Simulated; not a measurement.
**AgI: which input changes reach the field gradients?**

Cell: a Materials Project structure (computed, not necessarily an observed phase), taken as it stands.

```
Ag I
1.0
     4.47139    0.00000    0.00000
     0.00000    4.47139    0.00000
     0.00000    0.00000    6.64540
Ag I
2 2
Direct
  0.00000 0.00000 0.00000
  0.50000 0.50000 0.00000
  0.00000 0.50000 0.72082
  0.50000 0.00000 0.27918
```

Atoms are numbered from 1 in the order listed; like atoms form one site, named after its first atom.

Reference run. All values are calculated (DFT, PBE, plane waves and PAW, scalar-relativistic, 420 eV cutoff, Γ-centred 6×6×4 k-points, Fermi–Dirac smearing 0.02 eV), not measured.

It gives V_zz (10²¹ V/m²) I 15.86 (η 0.00), Ag -1.24 (η 0.00). Each of these runs changes the input as listed (caps on SCF iterations aside):

A. kpoints.mp_grid.grid: [6, 6, 4] → [2, 2, 1]; scf.lower_state_search: not typed → full
B. basis.ecutwfc: not typed → 80 eV

**Question.** Which of these changes matter for the gradients?

**Answer.** 

```json
{"run": "A", "I V_zz (η)": "29.9 (0.00)", "Ag V_zz (η)": "-0.46 (0.00)", "largest change of a gradient tensor, all atoms": "14.07", "note": "converged; mesh coarser than the reference's"}
{"run": "B", "I V_zz (η)": "-2.36 (0.00)", "Ag V_zz (η)": "0.57 (0.00)", "largest change of a gradient tensor, all atoms": "18.22", "note": "converged; cutoff below the recommended one; no gap left"}
```

Run B moves them most, on I (V_zz from 15.86 to -2.36); against its own size the tensor moves most on Ag among sites above 0.3 (by 1.81, V_zz from -1.24 to 0.57). Run B holds a cutoff far too low, so its numbers aren't properties of the crystal.

In run A the shift comes from kpoints.mp_grid.grid: the other keys steer the path to self-consistency or leave the density as it is.

On the reference run: Without spin–orbit coupling the gradients at and beside I can be off by some per cent, at some sites by more.

Timing: 3 timed runs behind this (inputs of 4 atoms) needed 4 to 15 s of wall time each, on one thread of Arm Neoverse V1. Launch command: `dft run input.yaml --threads 1 --pin off --max-ram 3072MiB --backend cpu --events-out ev --progress --plain --runs-dir out`. The hosts were shared with other jobs. The program was a development build.
